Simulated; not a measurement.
# K3B6BrO10: field gradients at two levels of theory

Cell: a Materials Project structure (computed, not necessarily an observed phase).

Space group R3m:H (No. 160); a = 10.2159, c = 9.0591 Å, γ = 120.00°.

```csv
site,Wyckoff,site symmetry,x,y,z
K,9b,.m,0.1527,0.8473,0.7773
B4,9b,.m,0.9125,0.0875,0.4463
B7,9b,.m,0.7019,0.8510,0.3293
Br,3a,3m,0.0000,0.0000,0.9946
O11,9b,.m,0.8870,0.7740,0.5998
O12,3a,3m,0.0000,0.0000,0.4432
O15,18c,1,0.9991,0.2320,0.3671
```

One atom of each set is listed; the run and its k-mesh use a cell of 20 atoms with edges of 6.63, 6.63, 6.63 Å.

First run. Method: Kohn–Sham DFT, PBE, plane waves and PAW, scalar-relativistic, 420 eV cutoff, Γ-centred 4×4×4 k-points, Fermi–Dirac smearing 0.02 eV.

| site | V_zz (10²¹ V/m²) | η |
| --- | --- | --- |
| K | 1.26 | 0.34 |
| B4 | 0.65 | 0.26 |
| B7 | 2.41 | 0.06 |
| Br | -2.77 | 0.00 |
| O11 | 10.86 | 0.81 |
| O12 | -13.87 | 0.00 |
| O15 | 8.55 | 0.03 |

Second run. The same atoms and settings, except that the functional is LDA.

(1) Given the first result, estimate the second.

Results:

(1) 

```tsv
site	V_zz	η	change of V_zz
K	1.11	0.40	-0.15
B4	0.65	0.25	0.00
B7	2.41	0.06	0.00
Br	-2.69	0.00	+0.08
O11	10.45	0.81	-0.41
O12	-13.49	0.00	+0.38
O15	8.17	0.06	-0.38
```

The largest change of V_zz is on O11, from 10.86 to 10.45. In per cent, |V_zz| changes by -12 on K, -1 to 0 on B, -3 on Br, -4 to -3 on O (all sites that start above 0.5).

For the second run: At this cell the LDA pressure is -6 GPa, so with LDA the cell would shrink if it were relaxed. The largest force is 0.4 eV/Å, so the atoms aren't at the calculated equilibrium and relaxing them would move these values.

Cost: of two timed runs behind this (inputs of 20 atoms), the shorter took 45 s of wall time and the longer 51 s, on one thread of Arm Neoverse V1. Launch command: `dft run input.yaml --threads 1 --pin off --max-ram 2560MiB --backend cpu --events-out ev --progress --plain --runs-dir out`. The hosts were shared, so the times are rough. The program was a development build.
